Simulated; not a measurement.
# LaS (Fm-3m): reference runs

Aim: a first look at LaS with PBEsol, on the cell as given and on a disturbed one.

Program: an electronic-structure code. These are calculated values, not measurements. Logs are shortened: lines on timing, memory, paths and dates and some standing lists are left out, and cuts for length are marked.

## 1. Starting point

It takes space group Fm-3m (No. 225, cubic). The conventional cell has a = 5.854 Å, b = 5.854 Å, c = 5.854 Å, α = 90.00°, β = 90.00°, γ = 90.00°. La (site symmetry m-3m) is surrounded by 6 S at 2.93 Å. Around S (site symmetry m-3m) lie 6 La at 2.93 Å.

## 2. Single point, PBEsol

File input.yaml:

```yaml
crystal:
  lattice:
    - [0.0, 2.927, 2.927]
    - [2.927, 0.0, 2.927]
    - [2.927, 2.927, 0.0]
  atoms:
    - { symbol: La, position: [0.0, 0.0, 0.0] }
    - { symbol: S, position: [0.5, 0.5, 0.5] }
hamiltonian:
  xc: pbesol
  pseudopotentials: { kind: paw }
kpoints:
  mp_grid: { grid: [8, 8, 8] }
scf:
  occupations: { method: fermi_dirac, width: 0.05 }
output:
  forces: true
  stress: true
  eigenvalues: true
```

Potentials or basis: built-in PAW.

Launch:

```console
$ dft run input.yaml --threads 2 --pin off --max-ram 5632MiB --backend cpu --events-out ev --progress --plain --runs-dir out
```

What it wrote:

```text
Warning: RAYON_NUM_THREADS=2 ignored (pool sized by the plan → 2); use --threads N
Engine: dft, aarch64-unknown-linux-gnu
Pseudopotentials: kind: paw
Pseudopotential: La, paw, valence charge 11, recommended cutoff 420 eV (normal), La.paw
Pseudopotential: S, paw, valence charge 6, recommended cutoff 420 eV (normal), S.paw
Functional definition: PBEsol
  exchange = pbesol_x
  correlation = pbesol_c
Crystal: 2 atoms, lattice volume = 50.153 Å³
Basis set: ecut = 420 eV, 941 PW (Γ), exchange–correlation on 60×60×60 points (8 copies of the dense FFT grid, shifted against one another)
Bands: 13, of which v1, the nominal top of the filled ones, is band 9 counted from 1 (8 counted from 0)
Symmetry: 48 space group operations
Space group: Fm-3m (ITA 225), of the structure as read, at distance tolerance 3.7e-5 Å
k-points: 29 of 512
Non-local potential: La, projectors of the file, l = 0: 3, l = 1: 2, l = 2: 2, l = 3: 3
Non-local potential: S, projectors of the file, l = 0: 2, l = 1: 2, l = 2: 2
PAW form: soft (Blöchl's): semilocal exchange-correlation on the pseudo side does not see the compensation charge
PAW frozen core: La, regenerated for the run's functional, and the local potential with it (the file was generated under x = pbe(κ = 0.804, μ = 0.2195149727645171), c = pbe(β = 0.06672455060314922))
PAW frozen core: S, regenerated for the run's functional, and the local potential with it (the file was generated under x = pbe(κ = 0.804, μ = 0.2195149727645171), c = pbe(β = 0.06672455060314922))
PAW one-centre angular grid: La, 590 points (default); XC on 64 Gauss nodes
PAW one-centre angular grid: S, 110 points (default); XC on 64 Gauss nodes
Initial density: superposition of atomic densities (neutral atoms: chi_scale 0, normalization atom), corrected by the library's trained network
Initial wavefunctions: pseudopotential atomic-orbital guess
Functional: x = pbesol(κ = 0.804, μ = 0.12345679012345678), c = pbesol(β = 0.046)
SCF iter   1: F=—  HF=-7050.651928 eV  |F-HF|=—  |Δ(HF+E_count)|=         —  Δρ=3.99e-3  dr2=1.35e-2  ethr=1.77e-3  ⟨swp⟩=4.4  Hψ=1904  notcnv=0
preconditioner: auto → none  [insulator: Δε(μ)=0.191 eV  Ē_g=11.687 eV  σ=0.050 eV  W_gap=0.59  n_scr=14 (ndim 8)  ℏωp=20.3 eV  f_vac=0.000  D(μ)=1.32/eV (n_scr^D=14)  ε∞_Penn≈4.0]
SCF iter   2: F=—  HF=-7050.647840 eV  |F-HF|=—  |Δ(HF+E_count)|=   4.09e-3  Δρ=1.59e-3  dr2=1.81e-3  ethr=7.94e-5  ⟨swp⟩=2.1  Hψ=794  notcnv=0
SCF iter   3: F=—  HF=-7050.647372 eV  |F-HF|=—  |Δ(HF+E_count)|=   4.68e-4  Δρ=6.69e-4  dr2=1.53e-4  ethr=1.07e-5  ⟨swp⟩=2.0  Hψ=721  notcnv=0
SCF iter   4: F=—  HF=-7050.647397 eV  |F-HF|=—  |Δ(HF+E_count)|=   2.50e-5  Δρ=2.67e-4  dr2=1.65e-5  ethr=9.00e-7  ⟨swp⟩=2.0  Hψ=469  notcnv=0
SCF iter   5: F=—  HF=-7050.647405 eV  |F-HF|=—  |Δ(HF+E_count)|=   8.00e-6  Δρ=2.69e-5  dr2=1.40e-7  ethr=9.72e-8  ⟨swp⟩=1.4  Hψ=452  notcnv=0
SCF iter   6: F=-7050.647405 eV  HF=-7050.647405 eV  |F-HF|=4.75e-10  |Δ(HF+E_count)|=   1.57e-7  Δρ=1.71e-6  dr2=4.36e-10  ethr=5.88e-10  ⟨swp⟩=5.2  Hψ=1655  notcnv=0
SCF 1 converged in 6 iterations: F = -7050.647405 eV  dr2 = 4.36e-10
SCF converged after 6 iterations
Free energy (F): -7050.647405 eV
Harris-Foulkes:  -7050.647405 eV  (|F-HF|=4.75e-10)
Internal energy: -7050.636708 eV  (E = F + TS)
E sigma→0 (E₀):  -7050.642056 eV
Entropy (-TS):   -0.010698 eV (-5.349 meV/atom)
Fermi energy:    11.566185 eV
--- Per-component energies (eV) ---
  E_band       = -22.528255
  E_kinetic    = 300.469556
  E_local      = -390.072641  (includes V_loc(G=0)·N_el)
  E_nonlocal   = 126.491637
  E_hartree    = 123.901354
  E_xc         = -235.619330
  E_vxc        = -236.185819  (∫ρ·V_xc dr)
  E_paw        = -5913.815115  (= ΣΔE_a)
  E_vpaw       = -71.033772  (= ΣTr[D̂ρ^β])
  E_aug_tail   = 0.000001  (compensation charges beyond the density's cutoff)
  E_ewald      = -1062.223630
  E_core_change = 0.231459  (= ΣΔE_core)
  E_smearing   = -0.010698  (= −TS)
  E_closure    = 0.000000  (closes the sum)
  Σ components = -7050.647405   (vs F -7050.647405, Δ=0.00e0)
--- Forces (eV/Å), atoms counted from 1 ---
  atom   1  La    -0.00000000     0.00000000     0.00000000
  atom   2  S      0.00000000    -0.00000000    -0.00000000
  max |Σ_I F_I| component: 3.52e-30 eV/Å
--- Stress (GPa, compression-positive) ---
       -2.067440      -0.000000      -0.000000
       -0.000000      -2.067440      -0.000000
        0.000000      -0.000000      -2.067440
  P = ⅓ Tr σ = -2.0674 GPa (-20.674 kbar)
--- Band table (eV; the first three rows and the last of 29) ---
  k-point 0: bands = ["-21.4120", "-4.9083", "-4.9083", "-4.9083", "-2.2636", "8.3707", "8.3707", "8.3707", "11.7722", "11.7722", "11.7722", "12.7506", "12.7506"]
  k-point 1: bands = ["-21.4007", "-5.1601", "-4.9170", "-4.9170", "-1.9735", "7.8534", "8.0607", "8.0607", "11.7065", "11.9921", "11.9921", "13.0588", "13.0588"]
  k-point 2: bands = ["-21.3732", "-5.6363", "-4.9377", "-4.9377", "-1.3977", "6.8947", "7.4829", "7.4829", "11.8409", "12.5197", "12.5198", "13.3359", "13.3359"]
  k-point 28: bands = ["-21.3101", "-5.4188", "-5.4084", "-5.4084", "-1.5727", "6.8929", "7.8713", "7.8713", "12.0427", "12.0427", "13.3348", "13.3348", "13.3965"]
```

It took 1.4 s on 2 threads of Arm Neoverse N1, shared host; peak memory 0.31 GiB.

Results:

```yaml
Free_energy: -7050.6474 eV
Pressure: -2.1 GPa
Band_gap_on_the_k_mesh: none (metal or under the smearing width)
```

Caveat: the PAW data sets come from PBE, with cores solved anew for the run's functional, which leaves a small shift of forces and pressure.

## 3. Single point, PBEsol (atoms moved at random, drawn with an rms of 0.05 Å)

Edit input.yaml of step 2 so:

```diff
@@ -6,4 +6,4 @@
   atoms:
-    - { symbol: La, position: [0.0, 0.0, 0.0] }
-    - { symbol: S, position: [0.5, 0.5, 0.5] }
+    - { symbol: La, position: [-0.003778, 0.012994, -0.009683] }
+    - { symbol: S, position: [0.516661, 0.494362, 0.491675] }
 hamiltonian:
```

Potentials or basis: built-in PAW.

Launch:

```console
$ dft run input.yaml --threads 2 --pin off --max-ram 5632MiB --backend cpu --events-out ev --progress --plain --runs-dir out
```

Run time: 13 s. Hardware: 2 threads of Arm Neoverse N1, shared host; peak memory 0.49 GiB.

It converged, with:

| Item | Value |
| --- | --- |
| Free energy | -7050.6265 eV |
| Pressure | -1.9 GPa |
| Largest force | 0.513 eV/Å |
| Band gap on the k mesh | none (metal or under the smearing width) |

Forces on the atoms (eV/Å):
```
La  -0.317  0.402  0.033
S    0.317 -0.402 -0.033
```

Stress tensor (GPa, compression positive):
```
-1.84  0.08  0.01
 0.08 -1.72 -0.01
 0.01 -0.01 -2.04
```

Levels at points of the mesh, in eV from the Fermi level:
```csv
k point,band 5,band 6,band 7,band 8,band 9,band 10,band 11,band 12
"(0.00, 0.00, 0.00)",-13.82,-3.22,-3.21,-3.21,0.21,0.23,0.24,1.20
"(0.00, 0.00, -0.50)",-12.27,-5.73,-4.68,-4.68,1.13,1.52,1.52,1.86
"(0.00, -0.50, 0.00)",-12.28,-5.73,-4.69,-4.69,1.13,1.52,1.52,1.87
"(0.00, -0.50, -0.50)",-13.70,-3.60,-3.28,-3.24,-1.82,1.70,1.71,1.83
"(-0.50, 0.00, 0.00)",-12.28,-5.73,-4.69,-4.69,1.13,1.52,1.52,1.87
"(-0.50, 0.00, -0.50)",-13.69,-3.60,-3.27,-3.24,-1.84,1.70,1.71,1.83
"(-0.50, -0.50, 0.00)",-13.70,-3.61,-3.31,-3.25,-1.79,1.71,1.71,1.83
"(-0.50, -0.50, -0.50)",-12.27,-5.73,-4.68,-4.68,1.13,1.52,1.52,1.86
```

Caveat: the PAW data sets come from PBE, with cores solved anew for the run's functional, which leaves a small shift of forces and pressure. Spin-orbit coupling is left out, which matters for the levels of La.
